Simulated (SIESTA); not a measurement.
# NaF (Villiaumite): equation of state with LDA

Crystal: NaF (Villiaumite).

```
Na F
1.0
     0.00000    2.32000    2.32000
     2.32000    0.00000    2.32000
     2.32000    2.32000    0.00000
Na F
1 1
Direct
  0.00000 0.00000 0.00000
  0.50000 0.50000 0.50000
```

- Program: SIESTA 5.4.2
- Task: equation of state
- Functional: LDA
- Potentials or basis: PseudoDojo 0.4 standard (LDA files)
- Basis: DZP (energy shift 0.003 Ry; two zetas on semicore shells)
- Grid cutoff: 800 Ry
- Energy shift: 0.003 Ry
- k mesh: 10 × 10 × 10
- Occupations: fermi-dirac, width 0.05 eV
- Spin: no spin polarisation

The equilibrium volume is 11.35 Å³/atom (rough: see the caveat). The bulk modulus is 66 GPa (rough).

Energy against volume, from the lowest point:
```tsv
volume (Å³/atom)	energy (meV/atom)
11.738	0.00
11.988	4.10
12.237	9.77
12.487	16.86
12.737	25.18
12.987	34.54
13.236	44.83
```

All runs of the series together: 3.9 min on 1 thread of Arm Neoverse V1 (shared host).

Caveat: the minimum lies near or beyond the end of the volumes run; the basis of atomic orbitals isn't converged, which shifts pressures, moduli and gaps.
